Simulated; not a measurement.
## TlCl under changes of volume

One of the cells (28.179 Å³/atom); the others are scaled copies at fixed shape and fractional positions:

```
Tl Cl
1.0
     3.83400    0.00000    0.00000
     0.00000    3.83400    0.00000
     0.00000    0.00000    3.83400
Tl Cl
1 1
Direct
  0.00000 0.00000 0.00000
  0.50000 0.50000 0.50000
```

| Quantity | Value |
| --- | --- |
| Program | unnamed code |
| Functional | HSE06 |
| Potentials or basis | built-in PAW |
| Cutoff | 420 eV (not typed: the program's choice for these potentials) |
| k mesh | 4 × 4 × 4 |
| Occupations | fermi-dirac, width 0.05 eV |
| Spin | no spin polarisation |

```csv
volume (Å³/atom),energy over the lowest point (meV/atom),pressure (GPa),gap on the mesh (eV)
26.488,?,?,?
27.052,15.28,2.3,2.71
27.615,8.37,1.6,2.77
28.179,3.67,1.0,2.84
28.743,0.95,0.5,2.90
29.306,0.00,0.0,2.95
29.870,0.60,-0.4,3.01
```

**Question.** What does the run at 26.488 Å³/atom give?

**Answer.** Energy over the lowest point 24.68 meV/atom; pressure 3.1 GPa; gap on the mesh 2.64 eV.

Worked out: A Birch-Murnaghan fit of order 3 (a polynomial in V^(-2/3)) to the other rows has its minimum at 29.36 Å³/atom with B0 = V·E''(V) = 23 GPa and B' = 5.1. It gives 24.71 meV/atom at 26.488 Å³/atom, against the run's 24.68, and -dE/dV = 3.1 GPa, against 3.1. A straight line through the other rows of the gap, of slope 3.03 eV per unit of ln V (its deformation potential), extrapolates to 2.65 eV, against the run's 2.64.

Energies are extrapolated to zero smearing.

Caveats: spin-orbit coupling is left out, which as a rule narrows the gap of such compounds by several tenths of an eV; the PAW data sets come from PBE, with cores solved anew for the run's functional, which leaves a small shift of forces and pressure; the thresholds are loose for stress.

A mesh can miss the band edges.

Time and hardware: 7 timed runs behind this (HSE06 single point; inputs of 2 atoms) needed 8.9 to 19 s of wall time each (median 10 s), on one NVIDIA H100 GPU, with 2 threads of AMD EPYC 7R13 (Zen 3). The hosts were shared, so the times are rough. The program was a development build.
